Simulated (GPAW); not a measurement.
# PbF2 (Fluorocronite) (Fm-3m) in GPAW: single point with PBE

Aim: the single point of PbF2 (Fluorocronite) with PBE.

All numbers are computed with GPAW 26.7.0; they aren't measurements. Logs are shortened: lines on timing, memory, paths and dates and some standing lists are left out, and cuts for length are marked. The log counts tension as positive stress, the text compression.

## (1) The crystal as given

The structure is cubic, space group Fm-3m (No. 225). Conventional cell: a = 5.927 Å, b = 5.927 Å, c = 5.927 Å, α = 90.00°, β = 90.00°, γ = 90.00°. Pb (site symmetry m-3m) is surrounded by 8 F at 2.57 Å. F (site symmetry -43m) is surrounded by 4 Pb at 2.57 Å.

## (2) Single point, PBE

Contents of run.py:

```python
from ase import Atoms
from ase.dft.bandgap import bandgap
from ase.io import write
from ase.units import GPa
from gpaw import GPAW, PW

atoms = Atoms(['Pb', 'F', 'F'],
              cell=[[0.0, 2.96366, 2.96366],
                    [2.96366, 0.0, 2.96366],
                    [2.96366, 2.96366, 0.0]],
              scaled_positions=[[0.0, 0.0, 0.0],
                                [0.75, 0.75, 0.75],
                                [0.25, 0.25, 0.25]],
              pbc=True)

calc = GPAW(mode=PW(600),
            xc='PBE',
            kpts={'size': (6, 6, 6), 'gamma': True},
            occupations={'name': 'fermi-dirac', 'width': 0.05},
            nbands=25,
            maxiter=120,
            txt='gpaw.txt')
atoms.calc = calc
energy = atoms.get_potential_energy()
forces = atoms.get_forces()
stress = atoms.get_stress()
calc.write('gs.gpw')
write('result.traj', atoms)
print(f'Energy: {energy:.6f} eV')
print('Forces (eV/A):')
print(forces.round(4))
print('Stress (GPa):', (stress / GPa).round(3))
print('Fermi level:', round(calc.get_fermi_level(), 4), 'eV')
print(f'Gap: {bandgap(calc)[0]:.4f} eV, direct: {bandgap(calc, direct=True)[0]:.4f} eV')
```

Potentials or basis: GPAW PAW data sets (gpaw-data 1.2.1), pw.

Command:

```console
$ OMP_NUM_THREADS=1 python run.py
```

gpaw.txt:

```text
__  _  _
 | _ |_)|_||  |
 |__||  | ||/\| - 26.7.0

Input parameters:
  mode=PW(ecut=600.0),
  kpts=MonkhorstPack(size=(6, 6, 6), gamma=True),
  maxiter=120,
  nbands=25,
  occupations=Occupations(name='fermi-dirac', width=0.05),
  xc=XC(name='PBE')

Diagonalizing LCAO Hamiltonian
Converting LCAO to pw mode

                     F

            F

       Pb

Atoms  # Å, Bohr magnetons
|   | symbol |        x |        y |        z |    initial magnetic moments |
|---|--------|----------|----------|----------|-----------------------------|
| 0 |     Pb | 0.000000 | 0.000000 | 0.000000 | ( 0.0000,  0.0000,  0.0000) |
| 1 |      F | 4.445490 | 4.445490 | 4.445490 | ( 0.0000,  0.0000,  0.0000) |
| 2 |      F | 1.481830 | 1.481830 | 1.481830 | ( 0.0000,  0.0000,  0.0000) |

Unit cell  # Å
| periodic |        x |        y |        z |  lengths |    angles |
|----------|----------|----------|----------|----------|-----------|
|      yes | 0.000000 | 2.963660 | 2.963660 | 4.191248 | 60.000000 |
|      yes | 2.963660 | 0.000000 | 2.963660 | 4.191248 | 60.000000 |
|      yes | 2.963660 | 2.963660 | 0.000000 | 4.191248 | 60.000000 |

Number of symmetries: 48
Symmetry operations  # r_c * U_cc + t_c -> r_c
|    | kind |            matrix            |
|----|------|------------------------------|
|  0 |  σ   |  1, 0, 0,  1, 0,-1,  1,-1, 0 |
|  1 |  C2  |  1, 0, 0,  1,-1, 0,  1, 0,-1 |
|  2 |  E   |  1, 0, 0,  0, 1, 0,  0, 0, 1 |
|  3 |  σ   |  1, 0, 0,  0, 0, 1,  0, 1, 0 |
|  4 |  C4  |  1, 0,-1,  1, 0, 0,  1,-1, 0 |
|  5 |  S6  |  1, 0,-1,  1,-1, 0,  1, 0, 0 |
|  6 |  σ   |  1, 0,-1,  0, 1,-1,  0, 0,-1 |
|  7 |  C3  |  1, 0,-1,  0, 0,-1,  0, 1,-1 |
|  8 |  S6  |  1,-1, 0,  1, 0, 0,  1, 0,-1 |
|  9 |  C4  |  1,-1, 0,  1, 0,-1,  1, 0, 0 |
| 10 |  C3  |  1,-1, 0,  0,-1, 1,  0,-1, 0 |
| 11 |  σ   |  1,-1, 0,  0,-1, 0,  0,-1, 1 |
| 12 |  σ   |  0, 1, 0,  1, 0, 0,  0, 0, 1 |
| 13 |  C4  |  0, 1, 0,  0, 1,-1, -1, 1, 0 |
| 14 |  C3  |  0, 1, 0,  0, 0, 1,  1, 0, 0 |
| 15 |  S6  |  0, 1, 0, -1, 1, 0,  0, 1,-1 |
| 16 |  C2  |  0, 1,-1,  1, 0,-1,  0, 0,-1 |
| 17 |  σ   |  0, 1,-1,  0, 1, 0, -1, 1, 0 |
| 18 |  S4  |  0, 1,-1,  0, 0,-1,  1, 0,-1 |
| 19 |  C4  |  0, 1,-1, -1, 1, 0,  0, 1, 0 |
| 20 |  C3  |  0, 0, 1,  1, 0, 0,  0, 1, 0 |
| 21 |  σ   |  0, 0, 1,  0, 1, 0,  1, 0, 0 |
| 22 |  S6  |  0, 0, 1,  0,-1, 1, -1, 0, 1 |
| 23 |  C4  |  0, 0, 1, -1, 0, 1,  0,-1, 1 |
| 24 |  S4  |  0, 0,-1,  1, 0,-1,  0, 1,-1 |
| 25 |  C3  |  0, 0,-1,  0, 1,-1,  1, 0,-1 |
| 26 |  C2  |  0, 0,-1,  0,-1, 0, -1, 0, 0 |
| 27 |  S6  |  0, 0,-1, -1, 0, 0,  0,-1, 0 |
| 28 |  S4  |  0,-1, 1,  1,-1, 0,  0,-1, 0 |
| 29 |  C4  |  0,-1, 1,  0, 0, 1, -1, 0, 1 |
| 30 |  C2  |  0,-1, 1,  0,-1, 0,  1,-1, 0 |
| 31 |  σ   |  0,-1, 1, -1, 0, 1,  0, 0, 1 |
| 32 |  C3  |  0,-1, 0,  1,-1, 0,  0,-1, 1 |
| 33 |  S6  |  0,-1, 0,  0, 0,-1, -1, 0, 0 |
| 34 |  S4  |  0,-1, 0,  0,-1, 1,  1,-1, 0 |
| 35 |  C2  |  0,-1, 0, -1, 0, 0,  0, 0,-1 |
| 36 |  C2  | -1, 1, 0,  0, 1, 0,  0, 1,-1 |
| 37 |  S6  | -1, 1, 0,  0, 1,-1,  0, 1, 0 |
| 38 |  S4  | -1, 1, 0, -1, 0, 1, -1, 0, 0 |
| 39 |  C3  | -1, 1, 0, -1, 0, 0, -1, 0, 1 |
| 40 |  S6  | -1, 0, 1,  0, 0, 1,  0,-1, 1 |
| 41 |  C2  | -1, 0, 1,  0,-1, 1,  0, 0, 1 |
| 42 |  C3  | -1, 0, 1, -1, 1, 0, -1, 0, 0 |
| 43 |  S4  | -1, 0, 1, -1, 0, 0, -1, 1, 0 |
| 44 |  C2  | -1, 0, 0,  0, 0,-1,  0,-1, 0 |
| 45 |  i   | -1, 0, 0,  0,-1, 0,  0, 0,-1 |
| 46 |  σ   | -1, 0, 0, -1, 1, 0, -1, 0, 1 |
| 47 |  C2  | -1, 0, 0, -1, 0, 1, -1, 1, 0 |

BZ-sampling:
  Number of BZ points: 216
  Number of IBZ points: 16

  Monkhorst-Pack size: [6, 6, 6]
  Monkhorst-Pack shift: [0.08333333333333333, 0.08333333333333333, 0.08333333333333333]

K-points  # in reciprocal-cell coordinates
|     |                                coordinates |     weight |
|-----|--------------------------------------------|------------|
|   0 | (  0.00000000,   0.00000000,   0.00000000) | 0.00462963 |
|   1 | (  0.16666667,   0.16666667,   0.00000000) | 0.02777778 |
|   2 | (  0.16666667,   0.16666667,   0.16666667) | 0.03703704 |
|   3 | (  0.33333333,   0.16666667,   0.16666667) | 0.05555556 |
|   4 | (  0.33333333,   0.33333333,  -0.33333333) | 0.05555556 |
|   5 | (  0.33333333,   0.33333333,   0.00000000) | 0.02777778 |
|   6 | (  0.33333333,   0.33333333,   0.16666667) | 0.11111111 |
|   7 | (  0.33333333,   0.33333333,   0.33333333) | 0.03703704 |
|   8 | (  0.50000000,   0.33333333,  -0.33333333) | 0.11111111 |
|   9 | (  0.50000000,   0.33333333,  -0.16666667) | 0.05555556 |
| ... |                                            |            |
|  15 | (  0.50000000,   0.50000000,   0.50000000) | 0.01851852 |

Plane wave coefficients: 1807
Cutoff: 600.0 eV

Spin-components: 1 (collinear spins)
Bands:           25
Projectors:      16
Spin-degeneracy: 2
Datatype:        complex128

Parallelization:
  kpt:    1
  domain: 1
  band:   1

Density:
  Valence electrons: 28.0
  Components: 1
  Grid points: [24 24 24]
  Charge: 0.0  # |e|

Potential:
  Grid points: [24 24 24]

species:
  Pb:
    name:    Lead
    Z:       82.0
    valence: 14
    core:    68
    charge:  0.0  # [|e|]
    compensation charges:
      type: gauss
      rc: 0.38  # [Å]
      lmax: 2
    cutoffs:
      filter: 2.36  # [Å]
      core: 2.43  # [Å]
    projectors
    | kind |    occ | energy [eV] | rcut [Å] |
    |------|--------|-------------|----------|
    |   6s |  2.000 |     -11.969 |    1.259 |
    |   6p |  2.000 |      -3.506 |    1.275 |
    |   5d | 10.000 |     -21.211 |    1.217 |
    |    s |        |      15.243 |    1.259 |
    |    p |        |      23.705 |    1.275 |
    |    d |        |       6.001 |    1.217 |

    Using partial waves for Pb as LCAO basis

  F:
    name:    Fluorine
    Z:       9.0
    valence: 7
    core:    2
    charge:  0.0  # [|e|]
    compensation charges:
      type: gauss
      rc: 0.20  # [Å]
      lmax: 2
    cutoffs:
      filter: 1.14  # [Å]
      core: 0.74  # [Å]
    projectors
    | kind |    occ | energy [eV] | rcut [Å] |
    |------|--------|-------------|----------|
    |   2s |  2.000 |     -29.898 |    0.635 |
    |   2p |  5.000 |     -11.110 |    0.635 |
    |    s |        |      -2.687 |    0.635 |
    |    p |        |      16.102 |    0.635 |
    |    d |        |       0.000 |    0.635 |

    Using partial waves for F as LCAO basis

Reference energy: -572702.624935  # eV

eigensolver:
  PPCG
  Converge bands: occupied
  niter=2

density mixing:
  MSR1-Mixer
  Pratt-step length: 0.05
  Maximum mixing coefficient: 0.75
  Old densities: 10
  SVD Regularization: 0.005
  Good broyden scale: 1.0
  Trust region scale: 1.0
  Backstep threshold: 4.0
  History deletion threshold: 6.0
  Fourier metric: weight=20.0, sigma=0.015

occupation numbers:
  Fermi-Dirac:
    width: 0.0500  # eV

poisson solver:
  ecut: 4800.0  # eV

xc functional:
  name: PBE with 2 nearest neighbor stencil

convergence criteria:
- Maximum [total energy] change in last 3 cyles: 0.0005 eV / valence electron
- Maximum integral of absolute [dens]ity change: 0.0001 electrons / valence electron
- Maximum integral of absolute [eigenst]ate change: 4e-08 eV^2 / valence electron
maximum number of iterations: 120

SCF iterations
|iter     | |      energy | eigst |  dens |
|---------|-|-------------|-------|-------|
|iter:   1| |  -16.045686 | -0.26 |       |
|iter:   2| |  -15.590412 | -1.99 | -1.08 |
|iter:   3| |  -14.383196 | -0.77 | -1.13 |
|iter:   4| |  -14.376613 | -3.22 | -1.57 |
|iter:   5| |  -14.378877c| -3.56 | -1.83 |
|iter:   6| |  -14.379000c| -5.13 | -2.84 |
|iter:   7| |  -14.379054c| -5.82 | -3.17 |
|iter:   8| |  -14.379055c| -7.59c| -4.44c|

Converged in 8 steps
Energy contributions relative to reference atoms: (reference = -572702.624935)

Energy contributions:
  Kinetic:          30.250936
  Coulomb:         -30.429494
  Zero:              0.311584
  External:          0.000000
  Xc:              -14.512081
  Entropy:          -0.000000
  Spinorbit:         0.000000
  ----------------------------
  Free energy:     -14.379055
  Extrapolated:    -14.379055

dipole moment: (-25.054191, -25.054191, -25.054191)  # |e|*Ang

Fermi level: 4.177
Eigenvalues  # (at kpt = [0.000, 0.000, 0.000])
| band index |      eig [eV] | occ [0-2] |
|------------|---------------|-----------|
|          0 |       -18.597 |     2.000 |
|        ... |               |           |
|          6 |       -11.843 |     2.000 |
|          7 |        -2.047 |     2.000 |
|          8 |         0.041 |     2.000 |
|          9 |         0.041 |     2.000 |
|         10 |         0.041 |     2.000 |
|         11 |         0.535 |     2.000 |
|         12 |         0.535 |     2.000 |
|         13 |         0.535 |     2.000 |
|         14 |         9.267 |     0.000 |
|         15 |         9.267 |     0.000 |
|         16 |         9.267 |     0.000 |
|         17 |        13.209 |     0.000 |
|         18 |        17.660 |     0.000 |
|         19 |        17.660 |     0.000 |
|         20 |        20.030 |     0.000 |
|         21 |        20.031 |     0.000 |
|        ... |               |           |
|         24 |        20.157 |     0.000 |

Gap: 4.371 eV
Transition (v -> c):
  (s=0, k=8, n=13, [0.50, 0.33, -0.33]) -> (s=0, k=12, n=14, [0.50, 0.50, 0.00])
Direct/indirect transitions are different
Direct gap: 4.491 eV
Transition at: (s=0, k=12, n=13, [0.50, 0.50, 0.00])

Forces  # eV/Ang
|       x |        y |        z |
|---------|----------|----------|
| 0.00000 | -0.00000 | -0.00000 |  # Pb   0
| 0.00000 |  0.00000 |  0.00000 |  # F    1
| 0.00000 | -0.00000 | -0.00000 |  # F    2

Stress tensor  # eV/Ang^3
|         x |         y |         z |
|-----------|-----------|-----------|
| -0.014677 |  0.000000 |  0.000000 |
|  0.000000 | -0.014677 | -0.000000 |
|  0.000000 | -0.000000 | -0.014677 |

# Writing to gs.gpw (mode='')
```

Run time: 15 s. Hardware: 1 thread of Arm Neoverse V1, shared host; peak memory 0.15 GiB.

Results:

```yaml
Free_energy: -14.3791 eV
Pressure: 2.4 GPa
Band_gap_on_the_k_mesh: 4.37 eV, indirect (least direct gap 4.49 eV)
```

Caveat: the cutoff is short for stress and forces, so pressures can be off by a GPa or more; spin-orbit coupling is left out, which as a rule narrows the gap of such compounds by several tenths of an eV.
